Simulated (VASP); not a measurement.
Write the native input for VASP 6.6.1 that does the following.

```
Task                   : single point
Functional             : PBE
Potentials or basis    : VASP PAW PBE potentials, release 64 (Ni, Na_pv, O)
Cutoff                 : 520 eV
k mesh                 : 10 × 10 × 10
Occupations            : fermi-dirac, width 0.05 eV
Spin                   : collinear spin, ferromagnetic start
Starting moments       : [2.5, 0.0, 0.0, 0.0] μB
Further INCAR settings : ALGO = Normal; EDIFF = 1e-06; NBANDS = 26
```

The structure of NaNiO2 lies in POSCAR:

```
NaNiO2
1.0
    1.4725919176      0.8502013400      5.1728483878
   -1.4725919176      0.8502013400      5.1728483878
    0.0000000000     -1.7004026800      5.1728483878
Ni Na O
1 1 2
Direct
    0.0000000000      0.0000000000      0.0000000000
    0.5000000000      0.5000000000      0.5000000000
    0.7310343300      0.7310343300      0.7310343300
    0.2689656700      0.2689656700      0.2689656700
```

Measurements of this composition are mostly on another form, of space group No. 12.

The input as run:

INCAR

```
SYSTEM = NaNiO2
PREC = Accurate
ENCUT = 520
EDIFF = 1E-6
ISMEAR = -1
SIGMA = 0.05
LREAL = .False.
LASPH = .True.
NELM = 120
ALGO = Normal
ISIF = 2
LWAVE = .False.
LCHARG = .False.
ISPIN = 2
MAGMOM = 2.5 0 0 0
LORBIT = 11
LMAXMIX = 4
GGA = PE
NBANDS = 26
```

KPOINTS

```
Automatic mesh
0
Gamma
  10 10 10
  0 0 0
```

Potentials or basis: VASP PAW PBE potentials, release 64 (Ni, Na_pv, O).

Run with:

```bash
$ cat potpaw_PBE.64/Ni/POTCAR potpaw_PBE.64/Na_pv/POTCAR potpaw_PBE.64/O/POTCAR > POTCAR
$ mpirun -np 1 vasp_std > vasp.out
```

Results of the run:

The pressure is 6.0 GPa, the largest force is 0.051 eV/Å and the band gap on the k mesh is none (metal or under the smearing width). The net moment is 1.00 μB per cell. The site moments are Ni +0.76; Na +0.01; O +0.09 μB and the valence electrons inside the program's atomic spheres are Ni 9.21; Na 6.08; O 4.98.

Caveat: a cell with one magnetic atom can't hold antiferromagnetic order, which such compounds often take; semilocal functionals often make such compounds metallic where correlation or magnetic order opens a gap, which also shifts bond lengths.

Wall time 5.4 min on 1 thread of AMD EPYC 9R45 96-Core Processor (Zen 5), on a shared host, peak memory 0.38 GiB.
